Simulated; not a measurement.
Runs of the program on LuSi2Rh2. Symmetry: I4/mmm, No. 139, tetragonal system. Conventional cell: a = 4.005 Å, b = 4.005 Å, c = 9.830 Å, α = 90.00°, β = 90.00°, γ = 90.00°. Lu (site symmetry 4/mmm) is surrounded by 10 Si at 3.14 to 3.56 Å and 8 Rh at 3.17 Å. Rh (site symmetry -4m2) has 4 Si at 2.29 Å as nearest neighbours. Si (site symmetry 4mm) is surrounded by 4 Rh at 2.29 Å.

| task | level | spin | cell | k mesh | cutoff (eV) | smearing | points for each segment of the path | gap on the mesh (eV) | pressure (GPa) | relaxed volume (Å³/atom) | largest force (eV/Å) |
| --- | --- | --- | --- | --- | --- | --- | --- | --- | --- | --- | --- |
| band structure | BLYP | off | as given | 9 × 9 × 9 | 420 | fermi-dirac 0.05 eV | 14 | none | 18.8 | - | (c) |
| band structure | r2SCAN | off | as given | 9 × 9 × 9 | 500 | fermi-dirac 0.05 eV | 14 | none | 8.7 | - | 3.26 |
| relaxation of cell and atoms | RPBE+D3(BJ) | off | relaxed | 9 × 9 × 9 | 420 | fermi-dirac 0.05 eV | - | - | 0.0 | (b) | - |
| relaxation of cell and atoms | RPBE+D4 | off | relaxed | 9 × 9 × 9 | 420 | fermi-dirac 0.05 eV | - | - | 0.0 | 15.47 | - |
| relaxation of cell and atoms | revPBE | off | relaxed | 9 × 9 × 9 | 420 | fermi-dirac 0.05 eV | - | - | 0.0 | 16.33 | - |
| relaxation of cell and atoms | BLYP | off | relaxed | 9 × 9 × 9 | 420 | fermi-dirac 0.05 eV | - | - | 0.0 | 16.79 | - |
| band structure | revPBE | off | as given | 9 × 9 × 9 | 420 | fermi-dirac 0.05 eV | 14 | none | 14.3 | - | (d) |
| single point | PBE | off | as given | 9 × 9 × 9 | 420 | gaussian 0.014 eV | - | none | 11.9 | - | 3.41 |
| single point | PBE | off | as given | 9 × 9 × 9 | 420 | gaussian 0.013 eV | - | none | 11.9 | - | 3.41 |
| single point | PBE | off | as given | 9 × 9 × 9 | 420 | gaussian 0.012 eV | - | none | 11.9 | - | 3.41 |
| band structure | r2SCAN | SOC, no magnetisation | as given | 7 × 7 × 7 | 500 | fermi-dirac 0.05 eV | 14 | none | 8.5 | - | (a) |

Alike in all rows: potentials or basis built-in PAW.

Q: Estimate the missing entries.

A: (a) 3.32; (b) 13.76; (c) 3.53; (d) 3.52.

Caveats: the PAW data sets come from PBE, with cores solved anew for the run's functional, which leaves a small shift of forces and pressure (some runs); forces of over 1 eV/Å show positions far from the minimum, so gaps and moduli don't describe the material at rest (some runs); the plane-wave basis is chosen anew once the cell has moved, so the energies of steps on either side of that aren't comparable (some runs); spin-orbit coupling is left out, which moves the levels of the heavy elements (some runs); so large a pressure means that the cell lies far from this level's equilibrium, or that cutoff or potentials fall short (some runs); the volume moved by -13 % from the deposited cell, more than functionals usually miss (some runs).

A k mesh can miss the band edges, and rows without SOC leave out spin-orbit coupling on Lu, Rh.

A gap of «none» marks a metal or a gap under the smearing width.

Time and hardware: 11 timed runs behind this (inputs of 5 atoms) took 3.6 s to 2.2 min of wall time each (median 16 s), on 2 threads of Intel Xeon 6975P-C (Granite Rapids). Of these: PBE single point (3 runs), 3.6 to 5.5 s each; revPBE band structure, 9.7 s; r2SCAN band structure, 16 s; RPBE+D4 cell relaxation, 21 s; RPBE+D3(BJ) cell relaxation, 24 s; r2SCAN band structure with spin-orbit coupling, 2.2 min. Launch command: `dft run input.yaml --threads 2 --pin off --max-ram 5632MiB --backend cpu --events-out ev --progress --plain --runs-dir out`. Each time covers all that its run computed. The hosts were shared, and the program was a development build.
